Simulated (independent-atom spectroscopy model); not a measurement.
**Microprobe k-ratios of Cs₂LiLuCl₆**

Material: Cs₂LiLuCl₆, density 3.745 g/cm³ (from a DFT-relaxed cell). k-ratios are calculated against notional pure-element standards by Monte Carlo with 8000 tracks; absorption is included, secondary fluorescence is not, and H to Be give no line.

Beam 25 keV at normal incidence, take-off angle 52.5°.

```
 line  mass share (%)  k-ratio  k / mass fraction  escaping fraction  mean depth (nm)
Cs Lα            40.2    0.347               0.86               0.79             1000
Lu Lα            26.5    0.232               0.88               0.91              890
Cl Kα            32.2    0.240               0.75               0.59             1100
```

Run: 1.1 s of CPU time on 1 thread of Intel(R) Xeon(R) Processor @ 2.60GHz (shared host), peak memory 0.87 GiB. The time includes the standards where they had not yet been cached.
